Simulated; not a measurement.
# CuO (P1): notebook

One crystal, CuO, is run at these levels: PBEsol; tasks: relaxation of cell and atoms.

Program: an electronic-structure code. These are calculated values, not measurements. Logs are shortened: lines on timing, memory, paths and dates and some standing lists are left out, and cuts for length are marked.

**1. The undisturbed crystal**

The typed cell holds 8 atoms: a = 2.900 Å, b = 5.129 Å, c = 5.643 Å, α = 93.94°, β = 101.64°, γ = 97.69°.

**2. Relaxation of cell and atoms, PBEsol (atom 8 moved 0.30 Å)**

Contents of input.yaml:

```yaml
crystal:
  lattice:
    - [-2.34185, 1.7113, 0.0]
    - [0.85003, 0.0, -5.05787]
    - [-2.34185, -5.1339, 0.0]
  atoms:
    - { symbol: Cu, position: [0.24799691, 0.00060149, 0.24329664] }
    - { symbol: Cu, position: [0.74799691, 0.00060149, 0.74329664] }
    - { symbol: Cu, position: [0.99799691, 0.50060149, 0.49329664] }
    - { symbol: Cu, position: [0.49799691, 0.50060149, 0.99329664] }
    - { symbol: O, position: [0.70719691, 0.75060149, 0.28409664] }
    - { symbol: O, position: [0.20719691, 0.75060149, 0.78409664] }
    - { symbol: O, position: [0.78879691, 0.25060149, 0.20249664] }
    - { symbol: O, position: [0.30482166, 0.24578955, 0.75612355] }
hamiltonian:
  xc: pbesol
  pseudopotentials: { kind: paw }
kpoints:
  mp_grid: { grid: [9, 5, 5] }
scf:
  occupations: { method: fermi_dirac, width: 0.05 }
output:
  forces: true
  stress: true
  eigenvalues: true
  write_density: true
  write_potential: true
  elf: true
  volumetric_format: npy
relax:
  f_tol: 0.01
  max_steps: 40
  cell: { stress_tol: 0.05 }
```

Potentials or basis: built-in PAW.

Started as:

```sh
$ dft run input.yaml --threads 4 --pin off --max-ram 11264MiB --backend cpu --events-out ev --progress --plain --runs-dir out
```

Output:

```text
Warning: RAYON_NUM_THREADS=4 ignored (pool sized by the plan → 4); use --threads N
Engine: dft, aarch64-unknown-linux-gnu
Pseudopotentials: kind: paw
Pseudopotential: Cu, paw, valence charge 19, recommended cutoff 420 eV (normal), Cu.paw
Pseudopotential: O, paw, valence charge 6, recommended cutoff 420 eV (normal), O.paw
Functional definition: PBEsol
  exchange = pbesol_x
  correlation = pbesol_c
Crystal: 8 atoms, lattice volume = 81.080 Å³
Basis set: ecut = 420 eV, 1581 PW (Γ), exchange–correlation on 40×72×80 points (8 copies of the dense FFT grid, shifted against one another)
Bands: 60, of which v1, the nominal top of the filled ones, is band 50 counted from 1 (49 counted from 0)
Symmetry: 1 space group operations
Space group: P1 (ITA 1), of the structure as read, at distance tolerance 4.3e-5 Å
k-points: 113 of 225 (time reversal used)
Non-local potential: Cu, projectors of the file, l = 0: 3, l = 1: 2, l = 2: 3, l = 3: 1
Non-local potential: O, projectors of the file, l = 0: 2, l = 1: 2, l = 2: 1
PAW form: soft (Blöchl's): semilocal exchange-correlation on the pseudo side does not see the compensation charge
PAW frozen core: Cu, regenerated for the run's functional, and the local potential with it (the file was generated under x = pbe(κ = 0.804, μ = 0.2195149727645171), c = pbe(β = 0.06672455060314922))
PAW frozen core: O, regenerated for the run's functional, and the local potential with it (the file was generated under x = pbe(κ = 0.804, μ = 0.2195149727645171), c = pbe(β = 0.06672455060314922))
PAW one-centre angular grid: Cu, 590 points (default); XC on 64 Gauss nodes
PAW one-centre angular grid: O, 110 points (default); XC on 64 Gauss nodes
Initial density: superposition of atomic densities (neutral atoms: chi_scale 0, normalization atom), corrected by the library's trained network
Initial wavefunctions: pseudopotential atomic-orbital guess
Functional: x = pbesol(κ = 0.804, μ = 0.12345679012345678), c = pbesol(β = 0.046)
SCF iter   1: F=—  HF=-28592.603220 eV  |F-HF|=—  |Δ(HF+E_count)|=         —  Δρ=1.91e-2  dr2=1.93e-1  ethr=1.77e-3  ⟨swp⟩=5.9  Hψ=21809  notcnv=0  defer=127
preconditioner: auto → Kerker (q_TF=auto, 2.825 Å⁻¹)  [metal: Δε(μ)=0.003 eV  Ē_g=11.141 eV  σ=0.050 eV  W_gap=0.02  n_scr=34 (ndim 8)  ℏωp=34.0 eV  f_vac=0.000  D(μ)=4.35/eV (n_scr^D=42)]
SCF iter   2: F=—  HF=-28592.551661 eV  |F-HF|=—  |Δ(HF+E_count)|=   5.16e-2  Δρ=7.48e-3  dr2=3.97e-2  ethr=1.93e-4  ⟨swp⟩=2.0  Hψ=11358  notcnv=0  defer=376
SCF iter   3: F=—  HF=-28592.542688 eV  |F-HF|=—  |Δ(HF+E_count)|=   8.97e-3  Δρ=2.82e-3  dr2=6.06e-3  ethr=3.97e-5  ⟨swp⟩=2.2  Hψ=10458  notcnv=0  defer=376
SCF iter   4: F=—  HF=-28592.541395 eV  |F-HF|=—  |Δ(HF+E_count)|=   1.29e-3  Δρ=9.47e-4  dr2=5.70e-4  ethr=6.06e-6  ⟨swp⟩=2.6  Hψ=10868  notcnv=0  defer=376
SCF iter   5: F=—  HF=-28592.541418 eV  |F-HF|=—  |Δ(HF+E_count)|=   2.25e-5  Δρ=7.23e-4  dr2=3.88e-4  ethr=5.70e-7  ⟨swp⟩=2.1  Hψ=8507  notcnv=0  defer=376
SCF iter   6: F=—  HF=-28592.541393 eV  |F-HF|=—  |Δ(HF+E_count)|=   2.46e-5  Δρ=1.74e-4  dr2=2.20e-5  ethr=3.88e-7  ⟨swp⟩=1.0  Hψ=6404  notcnv=0  defer=376
SCF iter   7: F=—  HF=-28592.541330 eV  |F-HF|=—  |Δ(HF+E_count)|=   6.29e-5  Δρ=5.44e-5  dr2=4.39e-6  ethr=2.20e-8  ⟨swp⟩=2.1  Hψ=8815  notcnv=0  defer=376
SCF iter   8: F=—  HF=-28592.541330 eV  |F-HF|=—  |Δ(HF+E_count)|=   1.39e-7  Δρ=4.48e-5  dr2=1.62e-6  ethr=4.39e-9  ⟨swp⟩=2.0  Hψ=11499  notcnv=0  defer=376
SCF iter   9: F=—  HF=-28592.541330 eV  |F-HF|=—  |Δ(HF+E_count)|=   1.34e-7  Δρ=3.86e-5  dr2=1.30e-6  ethr=1.62e-9  ⟨swp⟩=2.2  Hψ=8857  notcnv=0  defer=376
SCF iter  10: F=-28592.541330 eV  HF=-28592.541330 eV  |F-HF|=5.19e-8  |Δ(HF+E_count)|=   9.90e-8  Δρ=5.84e-6  dr2=6.62e-8  ethr=1.00e-10  ⟨swp⟩=10.5  Hψ=45025  notcnv=0
[... 269 lines left out ...]
SCF iter   3: F=—  HF=-28593.126504 eV  |F-HF|=—  |Δ(HF+E_count)|=  5.89e-10  Δρ=6.77e-6  dr2=2.44e-8  ethr=2.11e-11  ⟨swp⟩=2.0  Hψ=12098  notcnv=0
SCF iter   4: F=—  HF=-28593.126504 eV  |F-HF|=—  |Δ(HF+E_count)|=   3.27e-9  Δρ=2.13e-6  dr2=2.38e-9  ethr=2.11e-11  ⟨swp⟩=2.0  Hψ=9704  notcnv=0
SCF iter   5: F=—  HF=-28593.126504 eV  |F-HF|=—  |Δ(HF+E_count)|=  3.86e-10  Δρ=5.58e-7  dr2=2.03e-10  ethr=2.38e-12  ⟨swp⟩=2.2  Hψ=9117  notcnv=0
SCF iter   6: F=-28593.126504 eV  HF=-28593.126504 eV  |F-HF|=9.09e-11  |Δ(HF+E_count)|=  3.64e-12  Δρ=3.78e-7  dr2=6.93e-11  ethr=1.00e-12  ⟨swp⟩=5.1  Hψ=29742  notcnv=0
SCF 22 converged in 6 iterations: F = -28593.126504 eV  dr2 = 6.93e-11
relax step  22: F+E_penalty+E_count = -28593.12650365 eV  Δ(F+E_penalty+E_count) = +1.196e-5 eV  max|allowed force component| = 4.944e-4 eV/Å  Δτ_max = 0.0000 Å  P = +0.002 GPa  Ω = 85.346 Å³  stress off target by 2.93e-2 GPa  SCF on the basis re-selected at this cell (its energy is not comparable with the rows above)  (6 SCF iters)
basis re-selected at this cell: Δ(F+E_penalty+E_count) = +1.196e-5 eV, ΔP = +0.001 GPa vs the last step (what re-selecting the basis moved, of the pressure what is left beyond the Pulay correction that the steps carried, after the strain that the cell walked since its last selection, with what the two solves' SCF thresholds leave and, on support functions, any second-order correction that the steps lacked; it is no measure of the basis error at this ecutwfc). This SCF's stress stands 2.93e-2 GPa from its target on what of the cell is left free (relax.cell.stress_tol is 5.00e-2 GPa) and its largest allowed force component is 4.94e-4 eV/Å (relax.f_tol is 1.00e-2 eV/Å): within both
SCF converged after 6 iterations
Free energy (F): -28593.126504 eV
Harris-Foulkes:  -28593.126504 eV  (|F-HF|=9.09e-11)
Internal energy: -28593.089510 eV  (E = F + TS)
E sigma→0 (E₀):  -28593.108007 eV
Entropy (-TS):   -0.036994 eV (-4.624 meV/atom)
Fermi energy:    11.410792 eV
--- Per-component energies (eV) ---
  E_band       = -1809.008876
  E_kinetic    = 1884.167252
  E_local      = -20029.070858  (includes V_loc(G=0)·N_el)
  E_nonlocal   = 1759.164050
  E_hartree    = 8662.597230
  E_xc         = -641.903201
  E_vxc        = -828.220383  (∫ρ·V_xc dr)
  E_paw        = -7104.175955  (= ΣΔE_a)
  E_vpaw       = -1920.255684  (= ΣTr[D̂ρ^β])
  E_aug_tail   = 0.010874  (compensation charges beyond the density's cutoff)
  E_ewald      = -13124.844861
  E_core_change = 0.965960  (= ΣΔE_core)
  E_smearing   = -0.036994  (= −TS)
  E_closure    = 0.000000  (closes the sum)
  Σ components = -28593.126504   (vs F -28593.126504, Δ=0.00e0)
--- Forces (eV/Å), atoms counted from 1 ---
  atom   1  Cu    -0.00031552    -0.00026171     0.00005360
  atom   2  Cu    -0.00029043    -0.00021268     0.00009675
  atom   3  Cu     0.00037427    -0.00049437     0.00006143
  atom   4  Cu     0.00020666    -0.00013258    -0.00008357
  atom   5  O      0.00003305     0.00035996     0.00005806
  atom   6  O     -0.00006707     0.00019440    -0.00005455
  atom   7  O      0.00002926     0.00025923    -0.00000208
  atom   8  O      0.00002978     0.00028775    -0.00012966
  max |Σ_I F_I| component: 4.38e-9 eV/Å
--- Stress (GPa, compression-positive) ---
       -0.024381       0.003302       0.000505
        0.003302       0.029041       0.000949
        0.000505       0.000949       0.001773
  P = ⅓ Tr σ = 0.0021 GPa (0.021 kbar)
--- Band table (eV; the first three rows and the last of 113) ---
  k-point 0: bands = ["-101.1092", "-101.1084", "-101.0986", "-101.0979", "-58.7736", "-58.7591", "-58.7465", "-58.7456", "-58.7163", "-58.7137", "-58.7011", "-58.7010", "-58.4263", "-58.4195", "-58.4186", "-58.4146", "-8.7097", "-8.0417", "-7.2611", "-7.0816", "2.8175", "3.8691", "3.9786", "5.4768", "5.6573", "5.6776", "5.9890", "6.8748", "7.1415", "7.4403", "7.7327", "7.7426", "7.9321", "8.1042", "8.2742", "8.6958", "8.7448", "8.7465", "8.8910", "8.9158", "8.9215", "8.9436", "9.0414", "9.0562", "9.4298", "9.4489", "9.7943", "9.8531", "11.6510", "11.8964", "12.1203", "12.1301", "12.8457", "14.8807", "17.3313", "17.3796", "17.9145", "18.8051", "22.3252", "23.5481"]
  k-point 1: bands = ["-101.1091", "-101.1085", "-101.0985", "-101.0980", "-58.7722", "-58.7605", "-58.7464", "-58.7457", "-58.7160", "-58.7140", "-58.7010", "-58.7010", "-58.4251", "-58.4194", "-58.4187", "-58.4157", "-8.6515", "-8.1120", "-7.2444", "-7.0991", "2.9140", "3.8325", "4.1409", "5.4425", "5.6036", "5.7051", "5.9573", "6.8424", "7.0896", "7.1834", "7.6578", "7.7073", "8.0552", "8.2436", "8.3325", "8.5405", "8.6768", "8.7218", "8.8944", "8.9147", "8.9407", "9.0768", "9.0822", "9.1228", "9.4496", "9.4612", "9.6670", "9.7857", "11.6103", "11.9193", "11.9541", "12.1037", "13.1768", "15.1413", "16.4737", "17.7577", "18.5067", "19.1112", "21.3091", "23.9870"]
  k-point 2: bands = ["-101.1089", "-101.1087", "-101.0983", "-101.0981", "-58.7686", "-58.7641", "-58.7462", "-58.7459", "-58.7154", "-58.7146", "-58.7010", "-58.7010", "-58.4222", "-58.4192", "-58.4189", "-58.4186", "-8.4942", "-8.2886", "-7.2001", "-7.1446", "3.1776", "3.5280", "4.8306", "5.4257", "5.4942", "5.7802", "5.8128", "5.8764", "7.3034", "7.4786", "7.5871", "7.8034", "7.9365", "8.1280", "8.4237", "8.5512", "8.6062", "8.7907", "8.8766", "8.9022", "8.9098", "8.9404", "9.2944", "9.3528", "9.4201", "9.4908", "9.5141", "9.6022", "11.5627", "11.6706", "11.9781", "12.0485", "13.9598", "14.8586", "16.6390", "17.6761", "18.7020", "19.9407", "20.7569", "22.4936"]
  k-point 112: bands = ["-101.1084", "-101.1079", "-101.0977", "-101.0972", "-58.7708", "-58.7609", "-58.7599", "-58.7596", "-58.7143", "-58.7131", "-58.7001", "-58.6995", "-58.4307", "-58.4300", "-58.4235", "-58.4153", "-7.9201", "-7.5080", "-7.1556", "-7.0382", "4.1258", "4.2644", "4.5211", "4.8029", "5.1031", "5.4690", "5.6775", "5.7219", "6.1819", "6.6948", "6.8810", "7.0752", "8.2188", "8.2334", "8.6396", "8.7324", "8.7926", "8.8602", "8.9004", "8.9008", "8.9911", "9.0642", "9.0899", "9.2940", "9.4853", "9.7354", "9.8111", "9.9944", "10.2376", "11.2767", "11.8898", "12.1196", "14.3559", "15.3547", "16.8918", "17.0402", "19.1498", "21.6825", "21.9900", "22.0596"]
--- Relaxed structure (17 steps of the walk, 17 accepted, 5 SCFs on fresh bases) ---
  F+E_penalty+E_count = -28593.12650365 eV   max|allowed force component| = 4.944e-4 eV/Å   (the final SCF, on the basis selected at the relaxed cell)
  cell:  # Å, volume = 85.3458 Å³
    - [-2.045125423595203, 2.0435386223086147, -0.15972687026565538]
    - [0.39748745950356273, 0.0001845313681636629, -5.072575785436515]
    - [-2.046250777279305, -6.132155871323151, -0.1596662578479268]
  atoms:
    - { symbol: Cu, position: [0.24998236099465945, 2.3229734302972205e-6, 0.24998973004717354] }
    - { symbol: Cu, position: [0.7499828232839187, -5.191556868774927e-7, 0.7499906200415577] }
    - { symbol: Cu, position: [1.0000405861108044, 0.4999996980358099, 0.5000024060181449] }
    - { symbol: Cu, position: [0.5000105141182271, 0.49999952004814435, 1.0000034985834034] }
    - { symbol: O, position: [0.7499796178780886, 0.7497303466575056, 0.25004926860868093] }
    - { symbol: O, position: [0.24997835218036754, 0.7497259328300651, 0.7500464711062461] }
    - { symbol: O, position: [0.7500134988499302, 0.25027327742177097, 0.24995874828872708] }
    - { symbol: O, position: [0.2500122765840042, 0.25026940118896074, 0.7499592873060669] }
```

It took 7.2 min on 4 threads of Arm Neoverse V1, shared host; peak memory 0.73 GiB.

Results:

| Quantity | Value |
| --- | --- |
| Free energy | -28593.1265 eV |
| Relaxed volume | 10.67 Å³/atom |
| Relaxed cell | a = 2.896 Å, b = 5.088 Å, c = 6.467 Å, α = 90.01°, β = 116.38°, γ = 90.01° |
| Space group after relaxing (to 0.05 Å) | P4_2/mmc (No. 131) |
| Energy gained by relaxing | 73.1 meV/atom |
| Ionic steps | 22 |
| Pressure after relaxing | 0.0 GPa |
| Band gap on the k mesh | none (metal or under the smearing width) |

Step by step:
```csv
step,energy change (eV),largest force (eV/Å),volume (Å³)
1,0.0000,2.4692,81.08
2,-0.1931,1.7116,81.70
3,-0.4129,0.6710,82.50
4,-0.4534,0.0207,84.27
5,-0.4605,0.0522,83.17
6,-0.4600,0.0164,83.58
7,-0.4600,0.0128,83.59
8,-0.5197,0.0118,83.59
9,-0.5498,0.0043,84.51
10,-0.5521,0.0244,84.96
11,-0.5527,0.0090,84.92
12,-0.5528,0.0066,84.91
13,-0.5735,0.0066,84.91
14,-0.5800,0.0173,84.91
15,-0.5791,0.0060,85.33
16,-0.5793,0.0024,85.30
17,-0.5837,0.0024,85.30
18,-0.5846,0.0030,85.32
19,-0.5845,0.0005,85.35
20,-0.5851,0.0005,85.35
21,-0.5852,0.0006,85.35
22,-0.5852,0.0006,85.35
```

Final structure:
```
Cu O
1.0
    -2.04513    2.04354   -0.15973
     0.39749    0.00018   -5.07258
    -2.04625   -6.13216   -0.15967
Cu O
4 4
Direct
  0.24998 0.00000 0.24999
  0.74998 0.00000 0.74999
  0.00004 0.50000 0.50000
  0.50001 0.50000 0.00000
  0.74998 0.74973 0.25005
  0.24998 0.74973 0.75005
  0.75001 0.25027 0.24996
  0.25001 0.25027 0.74996
```

Levels at points of the mesh, in eV from the Fermi level:
```
           k point  band 46  band 47  band 48  band 49  band 50  band 51  band 52  band 53  band 54  band 55
(0.00, 0.00, 0.00)    -1.96    -1.62    -1.56     0.24     0.49     0.71     0.72     1.43     3.47     5.92
```

Caveat: the plane-wave basis is chosen anew once the cell has moved, so the energies of steps on either side of that aren't comparable; the pressure holds a Pulay correction of +0.7 GPa for the finite cutoff; the run has no spin polarisation; semilocal functionals often make such compounds metallic where correlation or magnetic order opens a gap, which also shifts bond lengths; the PAW data sets come from PBE, with cores solved anew for the run's functional, which leaves a small shift of forces and pressure.

**3. Relaxation of cell and atoms, PBEsol, target pressure 2 GPa, at which the enthalpy is minimised (atom 8 moved 0.30 Å)**

Changes to input.yaml since step 2:

```diff
@@ -25,6 +25,2 @@
   eigenvalues: true
-  write_density: true
-  write_potential: true
-  elf: true
-  volumetric_format: npy
 relax:
@@ -32,2 +28,2 @@
   max_steps: 40
-  cell: { stress_tol: 0.05 }
+  cell: { stress_tol: 0.05, p_target: 2.0 }
```

Potentials or basis: built-in PAW.

Started as:

```sh
$ dft run input.yaml --threads 4 --pin off --max-ram 11264MiB --backend cpu --events-out ev --progress --plain --runs-dir out
```

Run time: 8 min. Hardware: 4 threads of Arm Neoverse V1, shared host; peak memory 0.72 GiB.

It converged, with:

```
Free energy                                            : -28593.1199 eV
Relaxed volume                                         : 10.53 Å³/atom
Relaxed cell                                           : a = 2.878 Å, b = 5.086 Å, c = 6.420 Å, α = 90.01°, β = 116.25°, γ = 90.02°
Space group after relaxing (to 0.05 Å)                 : P4_2/mmc (No. 131)
Energy change on relaxing (the enthalpy is what falls) : -72.3 meV/atom
Ionic steps                                            : 27
Pressure after relaxing                                : 2.0 GPa
Band gap on the k mesh                                 : none (metal or under the smearing width)
```

The path:
```
step  energy change (eV)  largest force (eV/Å)  volume (Å³)
   1              0.0000                2.4692        81.08
   2             -0.1892                1.7317        80.97
   3             -0.4204                0.4394        81.81
   4             -0.4550                0.0196        82.46
   5             -0.4583                0.0058        82.60
   6             -0.4574                0.0084        82.47
   7             -0.4582                0.0073        82.57
   8             -0.5019                0.0074        82.57
   9             -0.5353                0.0090        83.49
  10             -0.5420                0.0116        83.94
  11             -0.5415                0.0025        83.85
  12             -0.5605                0.0029        83.85
  13             -0.5692                0.0168        84.11
  14             -0.5703                0.0318        84.19
  15             -0.5709                0.0105        84.23
  16             -0.5705                0.0026        84.17
  17             -0.5751                0.0029        84.17
  18             -0.5760                0.0024        84.18
  19             -0.5766                0.0083        84.22
  20             -0.5773                0.0028        84.29
  21             -0.5771                0.0096        84.26
  22             -0.5781                0.0096        84.26
  23             -0.5779                0.0023        84.21
  24             -0.5786                0.0015        84.29
  25             -0.5785                0.0029        84.28
  26             -0.5784                0.0011        84.27
  27             -0.5785                0.0011        84.27
```

Final structure:
```yaml
crystal:
  lattice:
    - [-2.03563, 2.02807, -0.15829]
    - [0.39697, -0.00005, -5.07019]
    - [-2.03696, -6.08604, -0.15858]
  atoms:
    - { symbol: Cu, position: [0.25001, 0.00000, 0.25000] }
    - { symbol: Cu, position: [0.75000, 0.00000, 0.75000] }
    - { symbol: Cu, position: [0.00000, 0.50000, 0.50000] }
    - { symbol: Cu, position: [0.50000, 0.50000, 0.00000] }
    - { symbol: O, position: [0.74992, 0.74971, 0.25006] }
    - { symbol: O, position: [0.24991, 0.74971, 0.75006] }
    - { symbol: O, position: [0.75008, 0.25029, 0.24994] }
    - { symbol: O, position: [0.25008, 0.25029, 0.74994] }
```

Levels at points of the mesh, in eV from the Fermi level:
| k point | band 46 | band 47 | band 48 | band 49 | band 50 | band 51 | band 52 | band 53 | band 54 | band 55 |
| --- | --- | --- | --- | --- | --- | --- | --- | --- | --- | --- |
| (0.00, 0.00, 0.00) | -2.00 | -1.64 | -1.58 | 0.24 | 0.48 | 0.71 | 0.72 | 1.47 | 3.41 | 5.98 |

Caveat: the plane-wave basis is chosen anew once the cell has moved, so the energies of steps on either side of that aren't comparable; the pressure holds a Pulay correction of +0.7 GPa for the finite cutoff; the run has no spin polarisation; semilocal functionals often make such compounds metallic where correlation or magnetic order opens a gap, which also shifts bond lengths; the PAW data sets come from PBE, with cores solved anew for the run's functional, which leaves a small shift of forces and pressure. Zero-point motion and thermal expansion aren't in these numbers.

(Part 1 of 2 ends here.)
